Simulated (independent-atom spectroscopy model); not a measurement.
# Ba₂MgWO₆: ion backscattering

Material: Ba₂MgWO₆, density 7.204 g/cm³ (from a cell in the Crystallography Open Database). Simulated ion backscattering from a thin film (Rutherford cross sections with L'Ecuyer screening, mean atomic weights, no energy loss or resonances); ideal resolution, and atoms about as light as the ion give no peak.

Conditions: 2 MeV ⁷Li ions, scattering angle 120°.

```csv
energy (keV),assignment,relative intensity,kinematic factor,cross section (b/sr)
481,O,4.9,0.2407,0.259
818,Mg,2.1,0.4088,0.674
1716,Ba,100.0,0.8578,15.9
1784,W,86.8,0.8918,27.7
```

Task: How do the shares of the listed intensity compare with the atomic fractions?

Result: Ba: 51.6 % of the intensity, 20.0 % of the atoms; W: 44.8 % of the intensity, 10.0 % of the atoms; O: 2.5 % of the intensity, 60.0 % of the atoms; Mg: 1.1 % of the intensity, 10.0 % of the atoms. The Rutherford cross section grows roughly as Z².
